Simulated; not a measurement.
## ThSiO4

**The experiment.** The Crystallography Open Database holds a measured cell of monoclinic ThSiO4 (space group P2_1/c) at 100 K (2015, doi:10.1016/j.jssc.2014.10.018): axes, shortest first, 6.497, 6.966, 8.078 Å, 12.34 Å³/atom.

Computed with an electronic-structure code (plane waves, PAW, 420 eV cutoff): PBE, scalar-relativistic, no spin polarisation, 4×4×4 k-mesh, Gaussian smearing of 0.05 eV; PAW files: the program's generated set soft_2.

```xyz
24
Lattice="6.5506 0.0000 0.0202 0.0000 7.0234 0.0000 -4.7697 0.0000 6.5958" Properties=species:S:1:pos:R:3 pbc="T T T"
Th    1.9053    1.0738    4.7370
Th   -2.5091    4.5854    5.1769
Th   -0.1243    5.9496    1.8790
Th    4.2901    2.4379    1.4391
Si   -1.3067    1.1338    4.6115
Si    0.7029    4.6454    5.3024
Si    3.0877    5.8896    2.0045
Si    1.0781    2.3779    1.3136
O    -2.2106    2.3837    4.0363
O     1.6068    5.8954    5.8776
O     3.9916    4.6397    2.5797
O     0.1742    1.1280    0.7384
O    -0.2114    0.7253    3.4565
O    -0.3924    4.2369    6.4574
O     1.9924    6.2981    3.1595
O     2.1734    2.7864    0.1586
O    -0.2651    1.4912    5.8217
O    -0.3388    5.0028    4.0922
O     2.0461    5.5322    0.7943
O     2.1197    2.0205    2.5238
O     1.8270    3.4912    4.9811
O    -2.4308    7.0029    4.9328
O    -0.0460    3.5321    1.6349
O     4.2118    0.0204    1.6832
```

The chain of runs began from a cell as deposited in COD, expanded in volume.

The geometry was relaxed with PBE and stays fixed; the gap of the first row includes a band path, the others are on their meshes. A negative pressure means that the level wants a smaller cell.

```tsv
level	k-mesh	gap (eV)	P (GPa)	f electrons (Löwdin)	rough cost (core-min)
PBE	4×4×4	4.69	0.0	0.64	–
```

Task: One more run on this cell gave a gap of 4.69 eV, a pressure of -5.2 GPa. Which level was it?
A. PBEsol (4×4×4)
B. r²SCAN (4×4×4, 500 eV)
C. PBE with spin–orbit coupling (4×4×4)
D. LDA (4×4×4)

Result: A.

Task: One more run on this cell gave a gap of 5.31 eV, a pressure of -3.9 GPa. Which level was it?
A. PBE with spin–orbit coupling (4×4×4)
B. LDA (4×4×4)
C. r²SCAN (4×4×4, 500 eV)
D. PBEsol (4×4×4)

Result: C.

The levels offered and not asked for:
| level | k-mesh | gap (eV) | P (GPa) | f electrons (Löwdin) | rough cost (core-min) |
| --- | --- | --- | --- | --- | --- |
| PBE with spin–orbit coupling | 4×4×4 | 4.67 | -0.1 | 0.62 | 40 |
| LDA | 4×4×4 | 4.68 | -9.7 | 0.64 | 3 |

**Why the levels differ.**

The pressures rise from LDA over PBEsol to PBE. The gradient terms favour an uneven density and so weaken the binding; PBEsol's are smaller than PBE's, and LDA has none.

Spin–orbit coupling leaves the gap on the mesh nearly as it is, so the states at the edges carry little orbital momentum on heavy atoms, or both edges shift alike.

**Comparison.** The computed cell (6.551, 7.023, 8.140 Å, 12.67 Å³/atom) differs from the database's by +2.7 % in volume, about +0.9 % in length. PBE usually overestimates volumes by a few per cent. Spin–orbit coupling, left out, also moves the volume of such heavy elements' compounds.

Semilocal functionals underestimate band gaps, commonly by a third or more.

Pressures are a third of the stress tensor's trace; costs are rough, on shared cores (Arm Neoverse N1).

The wide gap fits a thorium(IV) silicate, in which thorium has formally given up all its valence electrons and the silicate groups hold closed-shell oxygen. The upper valence band is then expected to be mainly O 2p, and the lowest empty states to be Th 6d and 5f. The Löwdin f population of 0.64 doesn't contradict the formal 5f⁰ configuration: it probably reflects oxygen density shared with, or projected onto, thorium f orbitals, rather than a localised f electron.

At the fixed geometry, LDA, PBEsol and PBE give almost the same gap despite very different pressures, so their disagreement over binding hardly touches the band-edge separation. r²SCAN widens the gap to 5.31 eV, possibly because its dependence on the kinetic-energy density separates occupied and empty states more strongly. Its negative pressure also points towards the smaller measured cell. Contraction would probably be taken up more by the softer Th–O contacts than by the stiff, covalent SiO₄ tetrahedra, but the pressures alone don't establish which functional would give the best equilibrium volume.
